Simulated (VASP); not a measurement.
A run of VASP 6.6.1 is set up as follows.

File POSCAR:

```
Al3Cu2
1.0
    4.0919516368      0.0000000000      0.0000000000
   -2.0459758184      3.5437340685      0.0000000000
    0.0000000000      0.0000000000      4.9927787000
Cu Al
2 3
Direct
    0.6362370000      0.2688790000      0.1398850000
    0.3628690000      0.6467200000      0.8315530000
    0.6919980000      0.3679450000      0.6412710000
    0.3172500000      0.6558700000      0.3453340000
   -0.0166130000      0.0072650000      0.0007100000
```

INCAR.step1

```
SYSTEM = Al3Cu2
ALGO     = Normal         ! electronic algorithm
EDIFF    = 1E-8           ! SCF threshold, eV
EDIFFG   = -0.002         ! ionic threshold
ENCUT    = 580            ! plane-wave cutoff, eV
GGA      = PE             ! functional
IBRION   = 2              ! ionic algorithm
ISIF     = 3              ! what is computed and relaxed
ISMEAR   = 1              ! smearing method
LASPH    = .TRUE.         ! aspherical terms in the spheres
LCHARG   = .FALSE.        ! write CHGCAR
LREAL    = .FALSE.        ! projectors in reciprocal space
LWAVE    = .FALSE.        ! write WAVECAR
NELM     = 80             ! most SCF steps
NSW      = 40             ! ionic steps
PREC     = Accurate       ! precision mode
SIGMA    = 0.2            ! smearing width, eV
```

The input INCAR.step2:

```
SYSTEM = Al3Cu2
ALGO     = Normal         ! electronic algorithm
EDIFF    = 1E-8           ! SCF threshold, eV
ENCUT    = 580            ! plane-wave cutoff, eV
GGA      = PE             ! functional
IBRION   = 6              ! ionic algorithm
ISIF     = 2              ! what is computed and relaxed
ISMEAR   = 1              ! smearing method
LASPH    = .TRUE.         ! aspherical terms in the spheres
LCHARG   = .FALSE.        ! write CHGCAR
LREAL    = .FALSE.        ! projectors in reciprocal space
LWAVE    = .FALSE.        ! write WAVECAR
NELM     = 80             ! most SCF steps
NFREE    = 2            
NSW      = 1              ! ionic steps
POTIM    = 0.015          ! step
PREC     = Accurate       ! precision mode
SIGMA    = 0.2            ! smearing width, eV
```

The input KPOINTS:

```
k-points
0
G
  6 6 5
  0 0 0
```

Potentials or basis: VASP PAW PBE potentials, release 54 (Cu, Al).

Command:

```bash
$ cat potpaw_PBE.54/Cu/POTCAR potpaw_PBE.54/Al/POTCAR > POTCAR
$ cp INCAR.step1 INCAR
$ mpirun -np 1 vasp_std > vasp.out
$ cp CONTCAR POSCAR
$ cp INCAR.step2 INCAR
$ mpirun -np 1 vasp_std > vasp.out
```

**Question.** Predict the highest phonon frequency at Γ, LO-TO splitting left out.

**Answer.** 341 cm⁻¹.

**Question.** What does it give for the relaxed volume?

**Answer.** 15.02 Å³/atom.

**Question.** Estimate the relaxed cell.

**Answer.** a = 4.145 Å, b = 4.145 Å, c = 5.048 Å, α = 90.00°, β = 90.00°, γ = 119.99°.

Phonon frequencies in cm⁻¹ (negative: imaginary):
| q point | frequencies |
| --- | --- |
| (0.000, 0.000, 0.000) | 0 0 0 121 121 149 175 195 195 256 256 306 309 309 341 |

Time and hardware: the PBE phonon run behind this took 40 min (wall time) on one MPI rank of Intel Xeon 6975P-C (Granite Rapids). The host was shared with other jobs.
